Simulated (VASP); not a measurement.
# ScAlN2 (I4_1/amd) in VASP: notebook

The runs below take ScAlN2 through single point, with PBE.

Everything below comes from runs of VASP 6.6.1. Logs are shortened: lines on timing, memory, paths and dates and some standing lists are left out, and cuts for length are marked.

### Step 1. The crystal as given

Symmetry: I4_1/amd, No. 141, tetragonal system. Conventional cell: a = 4.399 Å, b = 4.399 Å, c = 8.397 Å, α = 90.00°, β = 90.00°, γ = 90.00°. Sc (site symmetry -4m2) is surrounded by 6 N at 2.20 Å. Around Al (site symmetry -4m2) lie 6 N at 1.99 to 2.20 Å. N (site symmetry 2mm) has 3 Al at 1.99 to 2.20 Å and 3 Sc at 2.20 Å as nearest neighbours.

The cell comes from a database or a generator and needn't be the stable form of this composition.

### Step 2. Single point, PBE

INCAR

```
SYSTEM = ScAlN2
PREC = Accurate ; ENCUT = 220
EDIFF = 1E-7 ; ISMEAR = 0
SIGMA = 0.05 ; LREAL = .False.
LASPH = .True. ; NELM = 100
ALGO = Normal ; ISIF = 2
LWAVE = .False. ; LCHARG = .False.
GGA = PE ; NBANDS = 34
ADDGRID = .False.
```

KPOINTS

```
regular mesh
0
Gamma
  4 4 4
  0 0 0
```

POSCAR

```
ScAlN2
1.0
   -2.1994840000      2.1994840000      4.1986215000
    2.1994840000     -2.1994840000      4.1986215000
    2.1994840000      2.1994840000     -4.1986215000
Sc Al N
2 2 4
Direct
    0.0000000000      0.0000000000      0.0000000000
    0.7500000000      0.2500000000      0.5000000000
    0.5000000000      0.5000000000      0.0000000000
    0.2500000000      0.7500000000      0.5000000000
    0.7375140000      0.7375140000      0.0000000000
    0.0124860000      0.5124860000      0.5000000000
    0.2624860000      0.2624860000      0.0000000000
    0.4875140000      0.9875140000      0.5000000000
```

Potentials or basis: VASP PAW PBE potentials, release 64 (Sc_sv, Al, N).

Started as:

```console
> cat potpaw_PBE.64/Sc_sv/POTCAR potpaw_PBE.64/Al/POTCAR potpaw_PBE.64/N/POTCAR > POTCAR
> mpirun -np 1 vasp_std > vasp.out
```

OUTCAR:

```text
SYSTEM = ScAlN2
   PREC = Accurate
   ENCUT = 220
   EDIFF = 1E-7
   ISMEAR = 0
   LREAL = .False.
   LASPH = .True.
   NELM = 100
   ISIF = 2
   GGA = PE

 Found     13 irreducible k-points:

 Following reciprocal coordinates:
            Coordinates               Weight
  0.000000  0.000000  0.000000      1.000000
  0.250000  0.000000  0.000000      8.000000
  0.500000  0.000000  0.000000      4.000000
  0.250000  0.250000  0.000000      8.000000
  0.500000  0.250000  0.000000     16.000000
 -0.250000  0.250000  0.000000      4.000000
   k-points           NKPTS =     13   k-points in BZ     NKDIM =     13   number of bands    NBANDS=     34
   number of dos      NEDOS =    301   number of ions     NIONS =      8
   total plane-waves  NPLWV =  21952
   dimension x,y,z NGX =    28 NGY =   28 NGZ =   28
   dimension x,y,z NGXF=    56 NGYF=   56 NGZF=   56
   ions per type =               2   2   4
   NGX,Y,Z   is equivalent  to a cutoff of   8.91,  8.91,  8.91 a.u.
   NGXF,Y,Z  is equivalent  to a cutoff of  17.82, 17.82, 17.82 a.u.
 SYSTEM =  ScAlN2
   PREC   = accura    normal or accurate (medium, high low for compatibility)
   ISTART =      0    job   : 0-new  1-cont  2-samecut
   ICHARG =      2    charge: 1-file 2-atom 10-const
   ISPIN  =      1    spin polarized calculation?
   LNONCOLLINEAR =      F non collinear calculations
   LSORBIT =      F    spin-orbit coupling
   LASPH  =      T    aspherical Exc in radial PAW
   ENCUT  =  220.0 eV  16.17 Ry    4.02 a.u.   6.32  6.32  6.32*2*pi/ulx,y,z
   NELM   =    100;   NELMIN=  2; NELMDL= -5     # of ELM steps
   EDIFF  = 0.1E-06   stopping-criterion for ELM
   LREAL  =      F    real-space projection
   EDIFFG = 0.1E-05   stopping-criterion for IOM
   NSW    =      0    number of steps for IOM
   IBRION =     -1    ionic relax: 0-MD 1-quasi-New 2-CG
   NFREE  =      0    steps in history (QN), initial steepest desc. (CG)
   ISIF   =      2    stress and relaxation
   ISYM   =      2    0-nonsym 1-usesym 2-fastsym
   POTIM  = 0.5000    time-step for ionic-motion
   TEBEG  =    0.0;   TEEND  =   0.0 temperature during run
   PSTRESS=    0.0 pullay stress
   NELECT =      48.0000    total number of electrons
   NUPDOWN=      -1.0000    fix difference up-down
   EMIN   =  10.00;   EMAX   =-10.00  energy-range for DOS
   EFERMI =   0.00;   METHOD = LEGACY
   ISMEAR =     0;   SIGMA  =   0.05  broadening in eV -4-tet -1-fermi 0-gaus
   EFERMI_NEDOS =   21; number of points for ismear=-14 and -15
   IALGO  =     38    algorithm
   IMIX   =      4    mixing-type and parameters
     AMIX     =   0.40;   BMIX     =  1.00
     AMIX_MAG =   1.60;   BMIX_MAG =  1.00
  volume/ion in A,a.u.               =      10.16        68.54
  Fermi-wavevector in a.u.,A,eV,Ry     =   1.373681  2.595880 25.674176  1.886999
  Thomas-Fermi vector in A             =   2.499176
   LORBIT       =      0    0 simple, 1 ext, 2 COOP (PROOUT), +10 PAW based schemes
   GGA     = PE    functional components
   LHFCALC =     F    Hartree Fock is set to
   AEXX    =    0.0000 exact exchange contribution
   IVDW    =     0    specifies the selected vdW correction
   LEPSILON=     F    determine dielectric tensor
   LRPA    =     F    only Hartree local field effects (RPA)
 non-spin polarized calculation
 Gauss-broadening in eV      SIGMA  =   0.05
  energy-cutoff  :      220.00
  volume of cell :       81.25
 maximum number of plane-waves:       623
 NGX is ok and might be reduce to    28
   NGX = 13   NGY = 13   NGZ = 13

 number of electron      47.9999975 magnetization

 Free energy of the ion-electron system (eV)
  ---------------------------------------------------
  ext. energy  EPLUGINS =         0.00000000
  ---------------------------------------------------
  free energy    TOTEN  =       -65.20022648 eV

  energy without entropy =      -65.20022648  energy(sigma->0) =      -65.20022648

 E-fermi :   7.6141     XC(G=0): -11.9495

 val. band max:        7.2687877335   @ k =   0.0000   0.0000   0.0000
 cond. band min:       8.3023096600   @ k =   0.5000   0.5000   0.5000
 fundamental gap:      1.0335219265
 Fermi energy:         7.6141272254

 k-point     1 :       0.0000    0.0000    0.0000
  band No.  band energies     occupation
      1     -40.7806      2.00000
      2     -40.6669      2.00000
      3     -19.7080      2.00000
      4     -19.5505      2.00000
      5     -19.5505      2.00000
      6     -19.3918      2.00000
      7     -19.3918      2.00000
      8     -19.3398      2.00000
      9      -8.6711      2.00000
     10      -6.3879      2.00000
     11      -6.2722      2.00000
     12      -6.1756      2.00000
     13       2.5846      2.00000
     14       2.7564      2.00000
     15       2.7564      2.00000
     16       3.2532      2.00000
     17       3.3536      2.00000
     18       3.3536      2.00000
     19       4.1155      2.00000
     20       6.2205      2.00000
     21       6.2205      2.00000
     22       6.8775      2.00000
     23       7.2688      2.00000
     24       7.2688      2.00000
     25       8.3948      0.00000
     26      10.2099      0.00000
     27      10.2099      0.00000
     28      10.8040      0.00000
     29      11.1905      0.00000
     30      11.5037      0.00000
     31      12.0425      0.00000
     32      12.2096      0.00000
     33      12.2096      0.00000
     34      12.4621      0.00000

 k-point     2 :       0.2500    0.0000    0.0000
  band No.  band energies     occupation
      1     -40.7641      2.00000
      2     -40.6739      2.00000
      3     -19.7142      2.00000
      4     -19.6115      2.00000
      5     -19.5642      2.00000
      6     -19.3931      2.00000
      7     -19.3753      2.00000
      8     -19.3208      2.00000
      9      -8.2267      2.00000
     10      -6.5742      2.00000
     11      -6.3847      2.00000
     12      -5.9603      2.00000
     13       1.8833      2.00000
     14       2.4727      2.00000
     15       2.5606      2.00000
     16       2.6842      2.00000
     17       3.7867      2.00000
     18       4.5931      2.00000
     19       5.0365      2.00000
     20       5.4064      2.00000
     21       5.5045      2.00000
     22       5.7253      2.00000
     23       6.7076      2.00000
     24       6.8120      2.00000
     25       9.7111      0.00000
     26       9.9994      0.00000
     27      10.4089      0.00000
     28      11.6519      0.00000
     29      11.8587      0.00000
     30      12.1624      0.00000
     31      12.2554      0.00000
     32      12.4889      0.00000
     33      12.6160      0.00000
     34      13.4077      0.00000

 k-point     3 :       0.5000    0.0000    0.0000
  band No.  band energies     occupation
      1     -40.7473      2.00000
      2     -40.6896      2.00000
      3     -19.7223      2.00000
      4     -19.6707      2.00000
      5     -19.5754      2.00000
      6     -19.3806      2.00000
      7     -19.3611      2.00000
      8     -19.3184      2.00000
      9      -7.2825      2.00000
     10      -7.1652      2.00000
     11      -6.6296      2.00000
     12      -5.7313      2.00000
     13       1.8894      2.00000
     14       2.2904      2.00000
     15       2.5498      2.00000
     16       2.8428      2.00000
     17       3.2987      2.00000
     18       4.1308      2.00000
     19       4.5484      2.00000
     20       4.8266      2.00000
     21       5.7566      2.00000
     22       6.0883      2.00000
     23       6.2711      2.00000
     24       6.3564      2.00000
     25       9.6814      0.00000
     26      11.2758      0.00000
     27      11.3411      0.00000
     28      11.8561      0.00000
     29      11.9909      0.00000
     30      12.2355      0.00000
     31      12.3145      0.00000
     32      13.3634      0.00000
     33      13.7064      0.00000
     34      14.2219      0.00000

 k-point     4 :       0.2500    0.2500    0.0000
  band No.  band energies     occupation
      1     -40.7481      2.00000
      2     -40.6915      2.00000
      3     -19.7081      2.00000
      4     -19.6802      2.00000
      5     -19.5651      2.00000
      6     -19.4292      2.00000
      7     -19.3293      2.00000
      8     -19.3166      2.00000
      9      -7.6572      2.00000
     10      -6.7168      2.00000
     11      -6.3783      2.00000
     12      -6.0463      2.00000
     13       1.0911      2.00000
     14       1.8146      2.00000
     15       2.7067      2.00000
     16       3.8062      2.00000
     17       3.9496      2.00000
     18       4.1299      2.00000
     19       4.8186      2.00000
     20       5.3291      2.00000
     21       5.4489      2.00000
     22       5.4542      2.00000
     23       6.2216      2.00000
     24       6.3424      2.00000
     25       9.8401      0.00000
     26      10.2540      0.00000
     27      10.6034      0.00000
     28      11.6331      0.00000
     29      12.2571      0.00000
     30      12.3435      0.00000
     31      13.3439      0.00000
     32      13.5161      0.00000
     33      13.5940      0.00000
     34      13.9454      0.00000

 k-point     5 :       0.5000    0.2500    0.0000
  band No.  band energies     occupation
      1     -40.7380      2.00000
      2     -40.6997      2.00000
      3     -19.7428      2.00000
      4     -19.7008      2.00000
      5     -19.5525      2.00000
      6     -19.4621      2.00000
      7     -19.3216      2.00000
      8     -19.2911      2.00000
      9      -7.1766      2.00000
     10      -6.7098      2.00000
     11      -6.4904      2.00000
     12      -5.9656      2.00000
     13       0.6502      2.00000
     14       1.3391      2.00000
     15       2.9735      2.00000
     16       3.3250      2.00000
     17       3.8897      2.00000
     18       4.3752      2.00000
     19       4.6961      2.00000
     20       4.8427      2.00000
     21       5.2095      2.00000
     22       5.8330      2.00000
     23       5.9665      2.00000
     24       6.0501      2.00000
     25      10.1793      0.00000
     26      11.4464      0.00000
     27      11.4951      0.00000
     28      11.9347      0.00000
     29      11.9823      0.00000
     30      12.3559      0.00000
     31      13.2812      0.00000
     32      13.6149      0.00000
     33      13.7793      0.00000
     34      14.3308      0.00000

 k-point     6 :      -0.2500    0.2500    0.0000
  band No.  band energies     occupation
      1     -40.7595      2.00000
      2     -40.6789      2.00000
      3     -19.7359      2.00000
      4     -19.6505      2.00000
      5     -19.5483      2.00000
      6     -19.4457      2.00000
      7     -19.3536      2.00000
      8     -19.2893      2.00000
      9      -7.9878      2.00000
     10      -6.3407      2.00000
     11      -6.2091      2.00000
     12      -6.1536      2.00000
     13       0.7855      2.00000
     14       1.5819      2.00000
     15       3.0125      2.00000
     16       3.9435      2.00000
     17       4.1113      2.00000
     18       4.3162      2.00000
     19       4.7680      2.00000
     20       4.8718      2.00000
     21       5.4391      2.00000
     22       5.4537      2.00000
     23       5.9829      2.00000
     24       6.5086      2.00000
     25      10.2893      0.00000
     26      10.6308      0.00000
     27      10.7009      0.00000
     28      11.4047      0.00000
     29      12.1606      0.00000
     30      12.1814      0.00000
     31      12.6276      0.00000
     32      12.8258      0.00000
     33      13.8155      0.00000
     34      14.1402      0.00000

 [... further k-points ...]

------------------------ aborting loop because EDIFF is reached ----------------------------------------

  FORCE on cell =-STRESS in cart. coord.  units (eV):
  Direction    XX          YY          ZZ          XY          YZ          ZX
  --------------------------------------------------------------------------------------
  -------------------------------------------------------------------------------------
  Total      -30.9131420    -30.9131420    -30.1759624      0.0000000     -0.0000000      0.0000000
  in kB     -609.6006207   -609.6006207   -595.0635945      0.0000000     -0.0000000      0.0000000
  external PRESSURE =    -604.7549453 kB  Pullay stress =       0.0000000 kB

 VOLUME and BASIS-vectors are now :
 -----------------------------------------------------------------------------
  energy-cutoff  :      220.00
  volume of cell :       81.25
      direct lattice vectors                 reciprocal lattice vectors
    -2.199484000  2.199484000  4.198621500     0.000000000  0.227326046  0.119086705
     2.199484000 -2.199484000  4.198621500     0.227326046  0.000000000  0.119086705
     2.199484000  2.199484000 -4.198621500     0.227326046  0.227326046  0.000000000

 POSITION                                       TOTAL-FORCE (eV/Angst)
 -----------------------------------------------------------------------------------
      0.00000      0.00000      0.00000         0.000000      0.000000      0.000000
      0.00000      2.19948      2.09931         0.000000      0.000000      0.000000
      0.00000      0.00000      4.19862         0.000000      0.000000      0.000000
      2.19948      0.00000      2.09931         0.000000      0.000000      0.000000
      0.00000      0.00000      6.19308         0.000000     -0.000000      0.067145
      2.19948      0.00000      0.10485        -0.000000      0.000000     -0.067145
      0.00000      0.00000      2.20416         0.000000     -0.000000     -0.067145
      2.19948      0.00000      4.09377        -0.000000      0.000000      0.067145
 -----------------------------------------------------------------------------------
    total drift:                                0.000000      0.000000     -0.000000

  FREE ENERGIE OF THE ION-ELECTRON SYSTEM (eV)
  ---------------------------------------------------
  free  energy   TOTEN  =       -65.2002264807 eV

  energy  without entropy=      -65.2002264807  energy(sigma->0) =      -65.20022648
```

Wall time 10 s (1 thread of Intel Xeon 6975P-C (Granite Rapids), shared host); peak memory 0.15 GiB.

The run converged, but a check on its numbers failed (symmetry, net force, bounds or a known fault of this set-up), so they aren't taken as properties of the crystal.

Caveat: the k mesh is coarse (spacing up to 0.50 Å⁻¹), so the values aren't converged; the cutoff lies under the usual one of these potentials, so the numbers hold a large basis-set error; the pressure on the cell as given is tens of GPa.

### Step 3. Single point, PBE

Edit INCAR of step 2 so:

```diff
@@ -1,3 +1,3 @@
 SYSTEM = ScAlN2
-PREC = Accurate ; ENCUT = 220
+PREC = Accurate ; ENCUT = 460
 EDIFF = 1E-7 ; ISMEAR = 0
```

KPOINTS

```
regular mesh
0
Gamma
  3 3 3
  0 0 0
```

POSCAR is that of step 2.

Potentials or basis: VASP PAW PBE potentials, release 64 (Sc_sv, Al, N).

Started as:

```console
> cat potpaw_PBE.64/Sc_sv/POTCAR potpaw_PBE.64/Al/POTCAR potpaw_PBE.64/N/POTCAR > POTCAR
> mpirun -np 1 vasp_std > vasp.out
```

OUTCAR:

```text
SYSTEM = ScAlN2
   PREC = Accurate
   ENCUT = 460
   EDIFF = 1E-7
   ISMEAR = 0
   LREAL = .False.
   LASPH = .True.
   NELM = 100
   ISIF = 2
   GGA = PE

 Found      6 irreducible k-points:

 Following reciprocal coordinates:
            Coordinates               Weight
  0.000000  0.000000  0.000000      1.000000
  0.333333  0.000000  0.000000      8.000000
  0.333333  0.333333  0.000000      8.000000
 -0.333333  0.333333  0.000000      4.000000
 -0.333333  0.333333  0.333333      4.000000
 -0.333333 -0.333333  0.333333      2.000000
   k-points           NKPTS =      6   k-points in BZ     NKDIM =      6   number of bands    NBANDS=     34
   number of dos      NEDOS =    301   number of ions     NIONS =      8
   total plane-waves  NPLWV =  64000
   dimension x,y,z NGX =    40 NGY =   40 NGZ =   40
   dimension x,y,z NGXF=    80 NGYF=   80 NGZF=   80
   ions per type =               2   2   4
   NGX,Y,Z   is equivalent  to a cutoff of  12.73, 12.73, 12.73 a.u.
   NGXF,Y,Z  is equivalent  to a cutoff of  25.45, 25.45, 25.45 a.u.
 SYSTEM =  ScAlN2
   PREC   = accura    normal or accurate (medium, high low for compatibility)
[... 64 lines left out ...]

 k-point     1 :       0.0000    0.0000    0.0000
  band No.  band energies     occupation
      1     -40.9454      2.00000
      2     -40.8394      2.00000
      3     -19.8436      2.00000
      4     -19.6946      2.00000
      5     -19.6946      2.00000
      6     -19.5376      2.00000
[... 211 lines left out ...]
     33      12.5303      0.00000
     34      12.5303      0.00000

------------------------ aborting loop because EDIFF is reached ----------------------------------------

  FORCE on cell =-STRESS in cart. coord.  units (eV):
  Direction    XX          YY          ZZ          XY          YZ          ZX
  --------------------------------------------------------------------------------------
  -------------------------------------------------------------------------------------
  Total       -0.1469905     -0.1469905     -0.3522935      0.0000000     -0.0000000      0.0000000
  in kB       -2.8986207     -2.8986207     -6.9471537      0.0000000     -0.0000000      0.0000000
  external PRESSURE =      -4.2481317 kB  Pullay stress =       0.0000000 kB

 VOLUME and BASIS-vectors are now :
 -----------------------------------------------------------------------------
  energy-cutoff  :      460.00
  volume of cell :       81.25
      direct lattice vectors                 reciprocal lattice vectors
    -2.199484000  2.199484000  4.198621500     0.000000000  0.227326046  0.119086705
     2.199484000 -2.199484000  4.198621500     0.227326046  0.000000000  0.119086705
     2.199484000  2.199484000 -4.198621500     0.227326046  0.227326046  0.000000000

 POSITION                                       TOTAL-FORCE (eV/Angst)
 -----------------------------------------------------------------------------------
      0.00000      0.00000      0.00000        -0.000000     -0.000000     -0.000000
      0.00000      2.19948      2.09931        -0.000000     -0.000000     -0.000000
      0.00000      0.00000      4.19862        -0.000000     -0.000000     -0.000000
      2.19948      0.00000      2.09931        -0.000000     -0.000000     -0.000000
      0.00000      0.00000      6.19308         0.000000      0.000000     -0.000808
      2.19948      0.00000      0.10485        -0.000000     -0.000000      0.000808
      0.00000      0.00000      2.20416         0.000000      0.000000      0.000808
      2.19948      0.00000      4.09377        -0.000000     -0.000000     -0.000808
 -----------------------------------------------------------------------------------
    total drift:                               -0.000000      0.000000     -0.000000

  FREE ENERGIE OF THE ION-ELECTRON SYSTEM (eV)
  ---------------------------------------------------
  free  energy   TOTEN  =       -64.7985843810 eV

  energy  without entropy=      -64.7985843810  energy(sigma->0) =      -64.79858438
```

stdout:

```text
POSCAR found type information on POSCAR ScAlN
 POSCAR found :  3 types and       8 ions
 scaLAPACK will be used
 LDA part: xc-table for (Slater+PW92), standard interpolation
 POSCAR, INCAR and KPOINTS ok, starting setup
 FFT: planning ... GRIDC
 FFT: planning ... GRID_SOFT
 FFT: planning ... GRID
 WAVECAR not read
 entering main loop
```

Run time: 14 s. Hardware: 1 thread of Intel Xeon 6975P-C (Granite Rapids), shared host; peak memory 0.23 GiB.

These settings aren't checked as converged: the numbers below hold their error.

Results:

* Free energy: -64.7986 eV
* Pressure: -0.4 GPa
* Band gap on the k mesh: 1.03 eV, direct

Caveat: the k mesh is coarse (spacing up to 0.67 Å⁻¹), so the values aren't converged; the cutoff is under 1.25 times the usual one of these potentials, so pressure, stress and relaxed cells hold a basis-set (Pulay) error; an odd mesh through Γ misses points on the zone boundary, where band edges often lie.

(Continued in part 2 of 2.)
